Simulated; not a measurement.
A relaxation computed with an electronic-structure code, from input to last step.

```yaml
crystal:
  lattice:
    - [10.2, 0.0, 0.0]
    - [0.0, 9.3, 0.0]
    - [0.0, 0.0, 4.7631727838]
  atoms:
    - { symbol: Au, position: [0.4416277845, 0.5, 0.0], spin: 0.5 }
    - { symbol: Au, position: [0.5583722155, 0.5, 0.5], spin: 0.5 }
basis:
  ecutwfc: 420
kpoints:
  mp_grid: { grid: [1, 1, 14] }
hamiltonian:
  xc: pbe
scf:
  occupations: { method: gaussian, width: 0.05 }
output:
  forces: true
  stress: true
  eigenvalues: true
  populations: true
  write_density: true
  write_potential: true
  elf: true
  volumetric_format: npy
magnetization:
  spin_polarized: true
relax:
  adjacent_minimum: "off"
  f_tol: 0.01
  max_steps: 45
  cell: { fix: [a, b, alpha, beta, gamma], stress_tol: 0.03 }
```

```bash
dft run input.yaml --threads 2 --pin off --max-ram 5120MiB --backend cpu --events-out ev --progress --plain --runs-dir out
```

Method: DFT PBE, scalar-relativistic, plane waves, PAW.

Of 6 frames 6 are shown, positions in Å and forces in eV/Å; the SCF threshold varies from step to step. Steps run on the plane waves of an earlier cell, with a Pulay correction in the pressure. The basis is chosen afresh for the last frame, the zero of the energies, and can be on the way; energy and pressure step there, also at an unchanged geometry.

```xyz
2
Lattice="10.2000 0.0000 0.0000 0.0000 9.3000 0.0000 0.0000 0.0000 4.7632" Properties=species:S:1:pos:R:3:forces:R:3 pbc="T T T" step=1 free_energy_over_end_meV_per_atom=56.55 pressure_GPa=-0.48
Au    4.5046    4.6500    0.0000    0.8100    0.0000    0.0000
Au    5.6954    4.6500    2.3816   -0.8100    0.0000    0.0000
2
Lattice="10.2000 0.0000 0.0000 0.0000 9.3000 0.0000 0.0000 0.0000 4.7202" Properties=species:S:1:pos:R:3:forces:R:3 pbc="T T T" step=2 free_energy_over_end_meV_per_atom=27.85 pressure_GPa=0.26
Au    4.6900    4.6500    0.0000   -0.7190    0.0000    0.0000
Au    5.5100    4.6500    2.3601    0.7190    0.0000    0.0000
2
Lattice="10.2000 0.0000 0.0000 0.0000 9.3000 0.0000 0.0000 0.0000 4.7158" Properties=species:S:1:pos:R:3:forces:R:3 pbc="T T T" step=3 free_energy_over_end_meV_per_atom=1.57 pressure_GPa=-0.11
Au    4.5966    4.6500    0.0000    0.1170    0.0000    0.0000
Au    5.6034    4.6500    2.3579   -0.1170    0.0000    0.0000
2
Lattice="10.2000 0.0000 0.0000 0.0000 9.3000 0.0000 0.0000 0.0000 4.6960" Properties=species:S:1:pos:R:3:forces:R:3 pbc="T T T" step=4 free_energy_over_end_meV_per_atom=0.04 pressure_GPa=-0.03
Au    4.6033    4.6500    0.0000    0.0140    0.0000    0.0000
Au    5.5967    4.6500    2.3480   -0.0140    0.0000    0.0000
2
Lattice="10.2000 0.0000 0.0000 0.0000 9.3000 0.0000 0.0000 0.0000 4.6813" Properties=species:S:1:pos:R:3:forces:R:3 pbc="T T T" step=5 free_energy_over_end_meV_per_atom=-0.17 pressure_GPa=0.00
Au    4.6008    4.6500    0.0000   -0.0040    0.0000    0.0000
Au    5.5992    4.6500    2.3407    0.0040    0.0000    0.0000
2
Lattice="10.2000 0.0000 0.0000 0.0000 9.3000 0.0000 0.0000 0.0000 4.6813" Properties=species:S:1:pos:R:3:forces:R:3 pbc="T T T" step=6 free_energy_over_end_meV_per_atom=0.00 pressure_GPa=0.00
Au    4.6008    4.6500    0.0000   -0.0040    0.0000    0.0000
Au    5.5992    4.6500    2.3407    0.0040    0.0000    0.0000
```

Time: 55 s on 2 threads of Arm Neoverse V2, with other jobs on the host, peak memory 0.65 GiB.

Spin-orbit coupling is left out, which matters for the bands of heavy elements.